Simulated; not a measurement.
**TeH6O6 — quadrupolar parameters**

The cell is a Materials Project structure (computed, not necessarily an observed phase).

```
CELL_PARAMETERS angstrom
5.56750 0.00000 0.00000
-2.54748 4.96770 0.00000
-2.70142 -1.63058 4.74543
ATOMIC_POSITIONS crystal
Te 0.01167 0.00411 0.00029
H 0.97100 0.37424 0.78024
H 0.59650 0.18307 0.22102
H 0.95146 0.76549 0.57709
H 0.01039 0.60963 0.20516
H 0.42574 0.79828 0.81478
H 0.17344 0.34062 0.42609
O 0.00286 0.22139 0.74224
O 0.47777 0.25218 0.25448
O 0.04982 0.76484 0.77438
O 0.00713 0.77953 0.25366
O 0.54268 0.75220 0.75284
O 0.98809 0.25869 0.22566
```

Atom numbers follow the list; atoms alike are taken as one site, whose name carries the number of the first.

The numbers come from a DFT calculation (PBE, plane waves and PAW, scalar-relativistic, 420 eV cutoff, Γ-centred 6×5×5 k-points, Fermi–Dirac smearing 0.02 eV).

V_zz is the principal component of the electric field gradient with the largest magnitude, η = (V_xx − V_yy)/V_zz and C_Q = eQV_zz/h.

2H: I = 1, Q = 2.858 mb; ¹⁷O: I = 5/2, Q = -25.58 mb. Q values from Pyykkö, Mol. Phys. 116, 1328 (2018).

(1) What field gradients does the calculation give at each kind of site?

Results:

(1) 

```csv
site,atoms (order as listed),first shell,"V_xx, V_yy, V_zz (10²¹ V/m²)",η,C_Q (MHz)
Te,1,6 O at 1.94–1.97 Å,"-4.36, -6.20, 10.56",0.17,–
H2,2,1 O at 0.98 Å; also 1 O at 2.02 Å,"-1.64, -2.08, 3.72",0.12,0.257
H3,3,1 O at 0.98 Å; also 1 O at 2.01 Å,"-1.62, -2.06, 3.69",0.12,0.255
H4,4,1 O at 0.99 Å; also 1 O at 2.01 Å,"-1.51, -1.93, 3.44",0.12,0.237
H5,5,1 O at 0.99 Å; also 1 O at 1.92 Å,"-1.52, -1.99, 3.51",0.13,0.242
H6,6,1 O at 0.99 Å; also 1 O at 1.91 Å,"-1.52, -1.97, 3.49",0.13,0.241
H7,7,1 O at 1.00 Å; also 1 O at 2.17 Å,"-1.48, -1.91, 3.38",0.13,0.234
O8,8,"1 H at 0.98 Å, 1 Te at 1.94 Å, angle 114°","1.62, 13.27, -14.89",0.78,9.21
O9,9,"1 H at 0.98 Å, 1 Te at 1.94 Å, angle 113°","1.68, 13.26, -14.94",0.78,9.24
O10,10,"1 H at 0.99 Å, 1 Te at 1.97 Å; also 2 H at 1.91–2.02 Å","1.30, 11.84, -13.14",0.80,8.13
O11,11,"1 H at 0.99 Å, 1 Te at 1.95 Å; also 1 H at 2.01 Å","2.28, 13.08, -15.36",0.70,9.50
O12,12,"1 H at 0.99 Å, 1 Te at 1.95 Å, angle 113°","2.31, 13.02, -15.33",0.70,9.48
O13,13,"1 H at 1.00 Å, 1 Te at 1.97 Å; also 2 H at 1.92–2.01 Å","1.32, 11.88, -13.20",0.80,8.17
```

At H2, H3, H4, H5, H6 and H7 V_zz points along its bond to O (within 1°) in each case. At O11 and O12 V_zz stands upright on the plane of its two bonds (within 2°) in each case.

Te has no stable isotope with a ground-state quadrupole moment in the table, so no C_Q is given.

The largest force is 0.4 eV/Å, so the atoms aren't at the calculated equilibrium and relaxing them would move these values. Without spin–orbit coupling the gradients at and beside Te can be off by some per cent, at some sites by more.

Timing: the run behind this (13 atoms in its input) took 58 s of wall time on one thread of Arm Neoverse V1. Command: `dft run input.yaml --threads 1 --pin off --max-ram 2560MiB --backend cpu --events-out ev --progress --plain --runs-dir out`. The host was shared, so the time is rough. The program was a development build.
